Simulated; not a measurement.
A plane-wave DFT run (scalar-relativistic PAW potentials unless the input names others): input and command.

```yaml
crystal:
  lattice:
    - [-2.1206358438, 2.1206358438, 5.6689109836]
    - [2.1206358438, -2.1206358438, 5.6689109836]
    - [2.1206358438, 2.1206358438, -5.6689109836]
  atoms:
    - { symbol: Ba, position: [0.0, 0.0, 0.0] }
    - { symbol: Cu, position: [0.25, 0.75, 0.5] }
    - { symbol: Cu, position: [0.75, 0.25, 0.5] }
    - { symbol: As, position: [0.6376032645, 0.6376032645, 0.0] }
    - { symbol: As, position: [0.3623967355, 0.3623967355, 0.0] }
basis:
  ecutwfc: 420
kpoints:
  mp_grid: { grid: [12, 12, 12] }
hamiltonian:
  xc: pbe
scf:
  occupations: { method: gaussian, width: 0.1 }
  max_iter: 100
output:
  forces: true
  eigenvalues: true
  stress: true
total_charge: 0.5
```

```bash
dft run input.yaml --threads 2 --pin off --max-ram 5120MiB --backend cpu --events-out ev --progress --plain --runs-dir out
```

Abridged log:
```
Pseudopotentials: kind: paw
Pseudopotential: Ba, paw, valence charge 10, recommended cutoff 420 eV (normal)
Pseudopotential: Cu, paw, valence charge 19, recommended cutoff 420 eV (normal)
Pseudopotential: As, paw, valence charge 15, recommended cutoff 420 eV (normal)
Functional definition: PBE
Crystal: 5 atoms, lattice volume = 101.975 Å³
Basis set: ecut = 420 eV, 1987 PW (Γ), FFT grids on a1+a3, a2+a3, a3, exchange–correlation on 60×60×90 points (8 copies of the dense FFT grid, shifted against one another)
Bands: 47, of which v1, the nominal top of the filled ones, is band 39 counted from 1 (38 counted from 0)
Symmetry: 16 space group operations
Space group: I4/mmm (ITA 139), of the structure as read, at distance tolerance 4.7e-5 Å
k-points: 163 of 1728
Initial density: superposition of atomic densities (neutral atoms scaled as one to the charged cell's electrons: chi_scale 0, normalization atom), corrected by the library's trained network
Initial wavefunctions: pseudopotential atomic-orbital guess
Functional: x = pbe(κ = 0.804, μ = 0.21951497), c = pbe(β = 0.06672455)
SCF iter   1: F=—  HF=-28921.823711 eV  |F-HF|=—  |Δ(HF+E_count)|=         —  Δρ=8.06e-2  dr2=5.44e0  ethr=1.77e-3  ⟨swp⟩=7.2  Hψ=33745  notcnv=0  defer=104
SCF iter   2: F=—  HF=-28921.394290 eV  |F-HF|=—  |Δ(HF+E_count)|=   4.29e-1  Δρ=6.05e-2  dr2=1.95e0  ethr=1.77e-3  ⟨swp⟩=3.0  Hψ=17605  notcnv=0  defer=422
SCF iter   3: F=—  HF=-28920.851583 eV  |F-HF|=—  |Δ(HF+E_count)|=   5.43e-1  Δρ=1.58e-2  dr2=4.96e-1  ethr=1.77e-3  ⟨swp⟩=2.3  Hψ=16256  notcnv=0  defer=432
SCF iter   4: F=—  HF=-28920.769223 eV  |F-HF|=—  |Δ(HF+E_count)|=   8.24e-2  Δρ=1.15e-2  dr2=9.66e-2  ethr=6.40e-4  ⟨swp⟩=2.8  Hψ=14235  notcnv=0  defer=424
SCF iter   5: F=—  HF=-28920.791392 eV  |F-HF|=—  |Δ(HF+E_count)|=   2.22e-2  Δρ=1.02e-2  dr2=1.25e-1  ethr=1.25e-4  ⟨swp⟩=2.0  Hψ=15434  notcnv=0  defer=420
SCF iter   6: F=—  HF=-28920.779535 eV  |F-HF|=—  |Δ(HF+E_count)|=   1.19e-2  Δρ=1.12e-2  dr2=1.20e-1  ethr=1.25e-4  ⟨swp⟩=1.0  Hψ=7646  notcnv=0  defer=420
SCF iter   7: F=—  HF=-28920.763527 eV  |F-HF|=—  |Δ(HF+E_count)|=   1.60e-2  Δρ=4.14e-3  dr2=1.73e-2  ethr=1.25e-4  ⟨swp⟩=1.5  Hψ=7600  notcnv=0  defer=420
SCF iter   8: F=—  HF=-28920.761165 eV  |F-HF|=—  |Δ(HF+E_count)|=   2.36e-3  Δρ=1.96e-4  dr2=9.48e-5  ethr=2.23e-5  ⟨swp⟩=2.0  Hψ=12131  notcnv=0  defer=420
SCF iter   9: F=—  HF=-28920.761137 eV  |F-HF|=—  |Δ(HF+E_count)|=   2.81e-5  Δρ=5.67e-5  dr2=4.34e-6  ethr=1.22e-7  ⟨swp⟩=2.1  Hψ=13484  notcnv=0  defer=420
SCF iter  10: F=—  HF=-28920.761138 eV  |F-HF|=—  |Δ(HF+E_count)|=   8.85e-7  Δρ=1.22e-5  dr2=1.86e-7  ethr=5.60e-9  ⟨swp⟩=2.0  Hψ=12902  notcnv=0  defer=420
SCF iter  11: F=—  HF=-28920.761138 eV  |F-HF|=—  |Δ(HF+E_count)|=   9.15e-8  Δρ=1.18e-5  dr2=1.08e-7  ethr=1.29e-10  ⟨swp⟩=12.8  Hψ=40942  notcnv=0
SCF iter  12: F=-28920.761138 eV  HF=-28920.761138 eV  |F-HF|=1.41e-9  |Δ(HF+E_count)|=   4.87e-9  Δρ=1.65e-6  dr2=4.54e-9  ethr=1.29e-10  ⟨swp⟩=4.2  Hψ=26893  notcnv=0
SCF 1 converged in 12 iterations: F = -28920.761138 eV  dr2 = 4.54e-9
SCF converged after 12 iterations
Free energy (F): -28920.761138 eV
Harris-Foulkes:  -28920.761138 eV  (|F-HF|=1.41e-9)
Internal energy: -28920.751309 eV  (E = F + TS)
E sigma→0 (E₀):  -28920.756224 eV
Entropy (-TS):   -0.009829 eV (-1.966 meV/atom)
Fermi energy:    11.840750 eV
--- Forces (eV/Å), atoms counted from 1 ---
  atom   1  Ba     0.00000000     0.00000000     0.00000000
  atom   2  Cu     0.00000000     0.00000000     0.00000000
  atom   3  Cu     0.00000000     0.00000000     0.00000000
  atom   4  As     0.00000000     0.00000000     0.08653412
  atom   5  As     0.00000000     0.00000000    -0.08653412
--- Stress (GPa, compression-positive) ---
        4.542380       0.000000       0.000000
        0.000000       4.542380       0.000000
        0.000000       0.000000       3.611500
  P = ⅓ Tr σ = 4.2321 GPa (42.321 kbar)
```

Find the fault.

The fault is a net charge on a solid that should be neutral, 0.5 electrons a cell too few, offset by a uniform background, so that energy and pressure hang on that convention (total_charge: not typed → 0.5, the first being the value of the sound run). Setting it back cures it. The run converged all the same, with a total energy on another zero, pressure 4.23 GPa (with the neutralising background of the charged cell), largest force 0.087 eV/Å, no gap on the mesh, so convergence alone doesn't show that an input is right. A reference run on usual settings, whose relaxation ended at this geometry, converged, and the end of its own relaxation has pressure 1.77 GPa, largest force 0.008 eV/Å, no gap on the mesh (its cell was held, or driven to that pressure on purpose).

Time: 34 s on 2 threads of Arm Neoverse V2 (shared host), peak memory 0.79 GiB.